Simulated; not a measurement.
GaN: from supercell energies to defect levels (Ca on the Ga site)

Theory: DFT PBE, scalar-relativistic, plane waves, PAW. Run with 420 eV cutoff, 3×3×3 k-mesh, Gaussian smearing of 0.01 eV, collinear spin in charge 0 alone.

Host crystal, relaxed:

```yaml
crystal:
  lattice:
    - [3.21837, 0.00000, 0.00000]
    - [-1.60919, 2.78719, 0.00000]
    - [0.00000, 0.00000, 5.24317]
  atoms:
    - { symbol: Ga, position: [0.66667, 0.33333, 0.49913] }
    - { symbol: Ga, position: [0.33333, 0.66667, 0.99913] }
    - { symbol: N, position: [0.66667, 0.33333, 0.87587] }
    - { symbol: N, position: [0.33333, 0.66667, 0.37587] }
```

The Ca on the Ga site was set at (0.667, 0.333, 0.499) of the host cell, in a supercell of 16 sites (188 Å³), relaxed at fixed cell in each charge q, from a start with the atoms near it displaced at random. The host's Kohn–Sham gap is 1.71 eV and its static dielectric constant 10.9 (mean). For each charge: the supercell's free energy over the neutral one with q electrons exchanged at the valence band top, F(q) − F(0) + qE_v; the image-charge term; and the term that aligns the potential far from the defect with the host's.

| q | F(q) − F(0) + qE_v (eV) | image charge (eV) | alignment (eV) |
| --- | --- | --- | --- |
| 0 | 0.000 | 0.000 | 0.000 |
| -1 | 0.569 | 0.327 | -0.151 |

Task: Add the terms and find the levels between neighbouring charges, ε(q/q′) = [A(q′) − A(q)]/(q − q′), with and without the two corrections.

Result: A(q): 0.000 eV for 0, 0.745 eV for -1.
```json
{"level": "(0/-1)", "corrected (eV over E_v)": "0.75", "uncorrected (eV)": "0.57"}
```

As a check, a point charge in a simple cubic cell of this volume has q²αe²/(2εL) = 0.327 q² eV (e² = 14.40 eV Å, α = 2.837, L = 5.73 Å); the shape of the real cell and the anisotropy of ε can change it somewhat. The term grows as q², so it pushes donor levels down and acceptor levels up. The program doubts the alignment for q = -1, so levels beside it are uncertain by about that term.

Task: Which of these charges is lowest with the Fermi level at the valence band top, at mid-gap and at the conduction band bottom?

Result: The line A(q) + qE_F that lies lowest gives the charge: 0 at E_F = 0.00 eV, -1 at E_F = 0.86 eV, -1 at E_F = 1.71 eV. Charges beyond those computed could lie lower near the band edges.

Task: The neutral defect forms at 1.82 eV with atoms taken from and returned to the elements. What are the formation energies at those three Fermi levels, and what share of sites would hold the defect at 1200 K with E_F at mid-gap, if the host still stood at that temperature?

Result: E_f = E_f(0) + A(q) + qE_F = 1.82, 1.71, 0.85 eV. In the dilute limit the share is exp(−E_f/k_BT) = exp(−1.707/0.1034) = 6.8×10⁻⁸, leaving out degeneracy and vibrational entropy. Both elements stand at their elemental potentials, a limit that the host or competing compounds often put out of reach. The small cell and the narrow Kohn–Sham gap leave errors of tenths of an eV or more, which change the share by orders of magnitude.

Cost: 3 runs of about 28 core-minutes in all, on Intel Xeon Processor @ 2.70GHz (shared hosts).